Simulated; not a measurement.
# FeO (Wuestite): the effect of fixed moment

FeO (Wuestite):

```xyz
2
Lattice="0.0000 2.1554 2.1554 2.1554 0.0000 2.1554 2.1554 2.1554 0.0000" Properties=species:S:1:pos:R:3 pbc="T T T"
Fe    0.0000    0.0000    0.0000
O     2.1554    2.1554    2.1554
```

Alike in all runs:

* Program: an electronic-structure code
* Task: single point
* Functional: PBEsol
* Potentials or basis: built-in PAW
* Cutoff: 420 eV (not typed: the program's choice for these potentials)
* k mesh: 9 × 9 × 9
* Occupations: fermi-dirac, width 0.05 eV

```csv
fixed moment,spin,starting moments,energy over the lowest run (meV/atom),pressure (GPa)
0,"collinear spin, program default start",-,709.0,-34.0
0.8,"collinear spin, ferromagnetic start","[0.8, 0.0] μB",631.9,-31.6
1.5,"collinear spin, ferromagnetic start","[1.5, 0.0] μB",?,?
2.2,"collinear spin, ferromagnetic start","[2.2, 0.0] μB",352.1,-26.6
3,"collinear spin, ferromagnetic start","[3.0, 0.0] μB",151.8,-19.7
3.8,"collinear spin, ferromagnetic start","[3.8, 0.0] μB",0.0,-11.2
4.5,"collinear spin, ferromagnetic start","[4.5, 0.0] μB",383.5,3.1
6,"collinear spin, ferromagnetic start","[6.0, 0.0] μB",2836.5,47.7
```

Task: What does the run with fixed moment 1.5 give?

Result: Energy over the lowest run 518.7 meV/atom; pressure -30.6 GPa.

Worked out: The energy over the lowest run follows no smooth curve through the other rows. A parabola through the other rows of the pressure, of slope 3.58 GPa per unit of fixed moment there, gives -33.1 GPa, against the run's -30.6.

Caveats: the total moment is fixed, so each spin has its own Fermi level; the PAW data sets come from PBE, with cores solved anew for the run's functional, which leaves a small shift of forces and pressure; the thresholds are loose for stress; a cell with one magnetic atom can't hold antiferromagnetic order, which such compounds often take (some runs); the pressure on the cell as given is tens of GPa (some runs).

Run times: 8 timed runs behind this (PBEsol single point; inputs of 2 atoms) needed 1.3 to 1.6 s of wall time each (median 1.4 s), on 2 threads of Arm Neoverse V1. Launch command: `dft run input.yaml --threads 2 --pin off --max-ram 5632MiB --backend cpu --events-out ev --progress --plain --runs-dir out`. The hosts were shared, so the times are rough. The program was a development build.
